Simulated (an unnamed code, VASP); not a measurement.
# InGaP2 (Ga0.51In0.49P, zinc blende alloy lattice matched to GaAs) in two plane-wave programs, part 3 of 3

Wanted: the spread between two codes on one cell, functional and k mesh. The cell is invented: As first built, before any earlier steps moved the atoms or strained the cell (in the runner's words): 1x2x2 conventional cells of the GaP type (32 atoms: 16 P, 8 Ga, 8 In); Ga/In share their sites, the best of 600 random draws by like-pair counts in two shells; start lattice by linear mixing of the end members' cells; atoms moved at random by 0.02 A. It may not be a known or stable phase. The structure shown is the start of the unnamed-code relaxation below; VASP solves that cell, so the two are compared at the walk's first step.

VASP 6.6.1 and the unnamed code.

So far. Step 3 (VASP: single point, PBEsol, start cell): The run ends at a pressure of 1.13 GPa, with forces up to 2.0 eV/Å. Step 6 (VASP: single point, LDA, start cell): The run ends at a pressure of -0.76 GPa, with forces up to 1.9 eV/Å.

### Step 9. VASP: single point, PBE, start cell

Level of this step: PBE; plane waves and PAW (P, Ga_d, In_d); invented cell (VASP).

The same cell, functional, mesh and smearing now go to VASP, with its own data sets.

INCAR

```
SYSTEM = InGaP2
PREC = Accurate
ENCUT = 400
EDIFF = 1E-06
NELM = 120
ISMEAR = -1
SIGMA = 0.01
LREAL = Auto
ALGO = Normal
GGA = PE
NBANDS = 168
LORBIT = 11
LWAVE = .FALSE.
LCHARG = .FALSE.
ISIF = 2
ISYM = 0
LASPH = .TRUE.
GGA_COMPAT = .FALSE.
EFERMI = MIDGAP
KPAR = 4
```

POSCAR

```
InGaP2
1.0
    5.6516400000      0.0000000000      0.0000000000
    0.0000000000     11.3032900000      0.0000000000
    0.0000000000      0.0000000000     11.3032900000
P Ga In
16 8 8
Direct
    0.2512545031      0.1251936383      0.3733514755
    0.2498920667      0.3762267446      0.1226191666
    0.7483845397      0.1216371517      0.1227164834
    0.7434833075      0.3745812060      0.3727587278
    0.2509537055      0.1252821081      0.8746656947
    0.2410981591      0.3740503871      0.6249065538
    0.7504016533      0.1222918283      0.6241457133
    0.7465443659      0.3735726501      0.8768774401
    0.2471318060      0.6249419417      0.3765629299
    0.2479280350      0.8747983994      0.1252024853
    0.7502247135      0.6228275131      0.1251317094
    0.7548074541      0.8722593157      0.3765186950
    0.2504228861      0.6238626099      0.8785406727
    0.2527054094      0.8728786044      0.6251277283
    0.7520471934      0.6246676852      0.6262070601
    0.7497646701      0.8761785286      0.8775498107
    0.9976042352      0.0003627263      0.9991781154
    0.5004565047      0.9979041500      0.2489717595
    0.9993028572      0.0015924567      0.5020308247
    0.4953252507      0.9985942146      0.7511441359
    0.4929542575      0.2491840871      0.4998279262
    0.0044588827      0.5012169023      0.9994169839
    0.4987048007      0.7495605262      0.0026983294
    0.9984889342      0.7494632094      0.7506221640
    0.9995682669      0.2496529771      0.2480339795
    0.4999610732      0.2492194750      0.0020613467
    0.0023179113      0.2499626215      0.7511795238
    0.9988074258      0.7518607414      0.2499891624
    0.5020666568      0.4977223446      0.2506084512
    0.9940300515      0.4964041443      0.4994563530
    0.4968115450      0.5002879693      0.7539663231
    0.4970592607      0.7488970026      0.5003587451
```

KPOINTS

```
Points of the shifted mesh
12
Reciprocal
 0.0000000000  0.2500000000  0.2500000000 1
 0.0000000000  0.2500000000  0.7500000000 1
 0.0000000000  0.7500000000  0.2500000000 1
 0.0000000000  0.7500000000  0.7500000000 1
 0.3333333333  0.2500000000  0.2500000000 1
 0.3333333333  0.2500000000  0.7500000000 1
 0.3333333333  0.7500000000  0.2500000000 1
 0.3333333333  0.7500000000  0.7500000000 1
 0.6666666667  0.2500000000  0.2500000000 1
 0.6666666667  0.2500000000  0.7500000000 1
 0.6666666667  0.7500000000  0.2500000000 1
 0.6666666667  0.7500000000  0.7500000000 1
```

PAW data sets: P, Ga_d and In_d (PBE family, release 64).

Started as:

```sh
> mpirun -np 4 vasp_std
```

Numbers of over 12 decimals in the logs are rounded to 6 here.

The log of the run:

```text
[banner, memory and clock lines left out]
running    4 mpi-ranks, on    1 nodes
[...]
LDA part: xc-table for (Slater+PW92), standard interpolation
 POSCAR, INCAR and KPOINTS ok, starting setup
[...]
entering main loop
       N       E                     dE             d eps       ncg     rms          rms(c)
DAV:   1     0.329773364165E+04    0.32977E+04   -0.10227E+05  4128   0.194E+03
DAV:   2     0.626315445975E+03   -0.26714E+04   -0.26038E+04  4104   0.579E+02
DAV:   3    -0.500484023072E+02   -0.67636E+03   -0.63686E+03  4680   0.247E+02
DAV:   4    -0.137224440433E+03   -0.87176E+02   -0.84902E+02  5056   0.804E+01
[...]
DAV:  16    -0.137452664888E+03   -0.72434E-05   -0.92498E-05  5752   0.361E-02    0.905E-03
DAV:  17    -0.137452665995E+03   -0.11071E-05   -0.66184E-06  3752   0.227E-02    0.150E-02
DAV:  18    -0.137452665765E+03    0.22916E-06   -0.23949E-06  3104   0.297E-02
   1 F= -.13745267E+03 E0= -.13745267E+03  d E =0.000000E+00
```

OUTCAR, selected parts (step 9):

```text
  Total       18.8132252     18.9025830     19.1532793     -1.2359731     -0.4064916     -0.5203681
  in kB       41.7435718     41.9418425     42.4980979     -2.7424288     -0.9019405     -1.1546146
  external PRESSURE =      42.0611707 kB  Pullay stress =       0.0000000 kB

 POSITION                                       TOTAL-FORCE (eV/Angst)
 -----------------------------------------------------------------------------------
      1.42000      1.41510      4.22010         0.693709     -0.911571      0.844535
      1.41230      4.25260      1.38600        -0.954367      0.737134     -0.522154
      4.22960      1.37490      1.38710         0.163700     -1.413818      0.374208
      4.20190      4.23400      4.21340        -0.471956     -1.322377      1.123017
      1.41830      1.41610      9.88660        -0.005712     -1.710195      0.136968
      1.36260      4.22800      7.06350         1.482208     -0.566858     -0.678884
      4.24100      1.38230      7.05490        -0.970056     -0.398554     -0.518440
      4.21920      4.22260      9.91160         1.123789      0.870691      0.660461
      1.39670      7.06390      4.25640        -0.018671     -0.301215     -0.288476
      1.40120      9.88810      1.41520         0.902557      0.907150     -0.910532
      4.24000      7.04000      1.41440         0.113854      0.198442     -1.532113
      4.26590      9.85940      4.25590        -0.385182      2.001179      0.127386
      1.41530      7.05170      9.93040        -0.940010      1.181127      0.609408
      1.42820      9.86640      7.06600        -1.125386      1.057303      1.013136
[...]
-----------------------------------------------------------------------------------
    total drift:                                0.001415      0.004409      0.000504

  FREE ENERGIE OF THE ION-ELECTRON SYSTEM (eV)
  ---------------------------------------------------
  free  energy   TOTEN  =      -137.4526657654 eV

  energy  without entropy=     -137.4526657654  energy(sigma->0) =     -137.45266577

[... 2 parts as in an earlier step ...]

[... 1 further part left out ...]
[key lines of the parts left out:]
E-fermi :   5.8203
```

The run ends at a pressure of 4.21 GPa, with forces up to 2.0 eV/Å.

### Step 10. Side by side

Forces on 7 of the 32 atoms, those with the largest forces and the largest differences (eV/Å; atoms numbered as in POSCAR):

```
atom        unnamed x, y, z           VASP x, y, z
  P4  -0.473, -1.332, 1.130  -0.472, -1.322, 1.123
  P5  -0.005, -1.720, 0.138  -0.006, -1.710, 0.137
  P6  1.492, -0.569, -0.682  1.482, -0.567, -0.679
 P10   0.907, 0.912, -0.916   0.903, 0.907, -0.911
 P12   -0.388, 2.013, 0.130   -0.385, 2.001, 0.127
 P13   -0.945, 1.189, 0.615   -0.940, 1.181, 0.609
 P14   -1.131, 1.062, 1.019   -1.125, 1.057, 1.013
```

The forces differ by 4.0 meV/Å r.m.s., which is 0.6 % of the r.m.s. force of 0.629 eV/Å (both taken over all components).

### Step 11. Results

```json
{
  "r.m.s. force difference (single point, PBEsol, start cell)": "0.32 % of the r.m.s. force",
  "r.m.s. force difference (single point, LDA, start cell)": "0.26 % of the r.m.s. force",
  "r.m.s. force difference (single point, PBE, start cell)": "0.63 % of the r.m.s. force"
}
```

In words: The r.m.s. force difference is 0.63 % of the r.m.s. force (single point, PBE, start cell), within the 3 % picked in this series as the mark of a large difference. 3 further pairs of this series are not shown here. How closely two codes agree says nothing of how well the functional describes the real material.

[Lines on the potential files, build, host, timing and source positions are cut from VASP's logs without a mark.]

[Logs are printed without paths, hosts, clocks, repeated set-up lines and the standing remarks that a program may print on its own settings, such as how far it seeks lower states.]

[Hosts, paths, dates, database ids (printed as entryN), source tags and the programs' standing remarks are cut or masked in the printed files.]

[VASP runs that did not converge can be left out without a line of their own.]
